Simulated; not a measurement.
Crystal: HgI2.

```
Hg I
1.0
     2.36680   -3.70415    0.00000
     2.36680    3.70415    0.00000
     0.00000    0.00000   13.94300
Hg I
2 4
Cartesian
  2.3668 1.1750 7.0259
  2.3668 -1.1750 0.0544
  2.3668 -0.6897 5.1742
  2.3668 0.6897 12.1457
  2.3668 3.0418 8.8789
  2.3668 -3.0418 1.9074
```

Base run:

* Program: an electronic-structure code
* Functional: HSE06
* Potentials or basis: built-in PAW
* Cutoff: 420 eV (not typed: the program's choice for these potentials)
* k mesh: 6 × 6 × 2
* Occupations: fermi-dirac, width 0.05 eV
* Spin: no spin polarisation

Its results: band gap on the k mesh 2.97 eV, indirect (least direct gap 3.21 eV); pressure 1.0 GPa; largest force 0.049 eV/Å.

**Question.** The run is repeated on the same cell with these changes: functional from HSE06 to PBE0. What comes out?

**Answer.** Band gap on the k mesh 3.67 eV, indirect (least direct gap 3.92 eV); pressure 0.9 GPa; largest force 0.044 eV/Å.

Caveats: spin-orbit coupling is left out, which moves the levels of the heavy elements; this functional lacks dispersion, which binds the layers, so the pressure and a relaxed spacing across them are unreliable; the PAW data sets come from PBE, with cores solved anew for the run's functional, which leaves a small shift of forces and pressure; the thresholds are loose for stress.

Wall times with 6 atoms in the input: HSE06 band structure, 4.3 min; PBE0 band structure, 5 min. They ran on one NVIDIA H100 GPU, with 2 threads of AMD EPYC 7R13 (Zen 3). The times give a sense of scale, and aren't a controlled comparison. The hosts were shared with other jobs. The program was a development build.
